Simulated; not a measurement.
The system is MnSe.

```
Se Mn
1.0
     0.00000    2.91000    2.91000
     2.91000    0.00000    2.91000
     2.91000    2.91000    0.00000
Se Mn
1 1
Cartesian
  4.3650 4.3650 4.3650
  0.0000 0.0000 0.0000
```

Base run:

| Property | Result |
| --- | --- |
| Program | unnamed code |
| Functional | PBEsol |
| Potentials or basis | built-in PAW |
| Cutoff | 420 eV (not typed: the program's choice for these potentials) |
| k mesh | 8 × 8 × 8 |
| Occupations | fermi-dirac, width 0.05 eV |
| Spin | collinear spin, ferromagnetic start |
| Starting moments | [0.0, 4.0] μB |
| Hubbard terms | Mn d U = 4 eV |

Its results: band gap on the k mesh 0.71 eV, direct; pressure 3.7 GPa; net moment 5.00 μB per cell; site moments Se +0.03; Mn +4.41 μB.

The run is repeated on the same cell with these changes: hubbard terms from Mn d U = 4 eV to none; hubbard projectors from ortho-atomic (the default) to none. What comes out?

Band gap on the k mesh none (metal or under the smearing width); pressure -0.3 GPa; net moment 4.87 μB per cell; site moments Se +0.08; Mn +4.18 μB.

The U term pushes filled and empty states of the shell apart.

Caveats: a cell with one magnetic atom can't hold antiferromagnetic order, which such compounds often take; the PAW data sets come from PBE, with cores solved anew for the run's functional, which leaves a small shift of forces and pressure; the density of states is complete only up to the lowest level of the last band computed; the magnetic or orbital state may not be the lowest (some runs); semilocal functionals often make such compounds metallic where correlation or magnetic order opens a gap, which also shifts bond lengths (some runs).

A k mesh can miss the band edges.

Time and hardware: of two timed runs behind this (inputs of 2 atoms), the shorter took 4.4 s of wall time and the longer 4.5 s, on 2 threads of Intel Xeon 6975P-C (Granite Rapids). Launch command: `dft run input.yaml --threads 2 --pin off --max-ram 5632MiB --backend cpu --events-out ev --progress --plain --runs-dir out`. The hosts were shared, and the program was a development build.
